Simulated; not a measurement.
## HgS, space group P3_221: cell relaxations under several functionals, step by step

With the program through its Python package.

The cells in order, each with its output:

**Cell 1**
```python
import dft
import numpy as np
```

**Cell 2**
```python
def edges_and_angles(cell):
    cell = np.asarray(cell)
    a, b, c = np.linalg.norm(cell, axis=1)
    cosines = cell[1] @ cell[2] / (b * c), cell[0] @ cell[2] / (a * c), cell[0] @ cell[1] / (a * b)
    return (a, b, c, *np.degrees(np.arccos(cosines)))
```

**Cell 3**
```python
lattice = dft.Lattice.of(
    (4.145, 0.0, 0.0),
    (-2.0725, 3.5896753, 0.0),
    (0.0, 0.0, 9.496),
)
sites = [
    ("Hg", (0.7198, 0.0, 2 / 3)),
    ("Hg", (0.0, 0.7198, 1 / 3)),
    ("Hg", (0.2802, 0.2802, 0.0)),
    ("S", (0.4889, 0.0, 1 / 6)),
    ("S", (0.0, 0.4889, 5 / 6)),
    ("S", (0.5111, 0.5111, 0.5)),
]
xtal = dft.Crystal(lattice=lattice)
for symbol, position in sites:
    xtal = xtal.atom(symbol, position)
```

**Cell 4**
```python
job = (
    xtal.calculation()
    .kpoints(6, 6, 2)
    .occupations("fixed")
    .relax(cell=True, force_tolerance=0.005)
)
```

**Cell 5**
```python
levels = [("r2scan", "d4"), ("rpbe", "none"), ("revpbe", "d3bj")]
print("level            a       b       c    alpha   beta  gamma  V/atom  steps")
for name, dispersion in levels:
    seen = []
    run = job.functional(name, dispersion=dispersion).session().plan()
    outcome = run.execute(on_event=lambda e: seen.append(e) if e["event"] == "relax_step" else None)
    cell = outcome.lattice.cell_ang
    label = name if dispersion == "none" else f"{name}+{dispersion}"
    print("{:13s} {:7.4f} {:7.4f} {:7.4f} {:6.2f} {:6.2f} {:6.2f}".format(label, *edges_and_angles(cell)), f"{abs(np.linalg.det(cell)) / len(outcome.lattice.sites):7.3f} {len(seen):5d}")
```
Output:
```text
level            a       b       c    alpha   beta  gamma  V/atom  steps
DeckWarning: basis.ecutwfc = 500 eV, auto-derived from the records' recommended cutoffs: set by Hg (their level for a meta-GGA)
r2scan+d4      4.2009  4.2009  9.5741  90.00  90.00 120.00  24.387     6
DeckWarning: basis.ecutwfc = 420 eV, auto-derived from the records' recommended cutoffs: set by Hg (normal level)
rpbe           5.6191  5.6191 10.0750  90.00  90.00 120.00  45.916    20
revpbe+d3bj    4.1065  4.1065  9.4727  90.00  90.00 120.00  23.057     7
```

From smallest to largest: revPBE+D3BJ (23.06 Å³ an atom, -2.1 % against the start), r2SCAN+D4 (24.39 Å³ an atom, +3.6 % against the start) and RPBE (45.92 Å³ an atom, +95.0 % against the start). The spread is 99.1 % in volume.

Notes:
- Spin-orbit coupling, which matters for elements this heavy, is left out.
- The starting cell is as deposited in a crystallographic database; the results hold for this polymorph, which needn't be the stable one.
- Warnings are shown shortened and without file and line.
- The whole script took 5.1 min on 1 thread of Arm Neoverse V1, with other jobs on the host, peak memory 0.74 GiB.
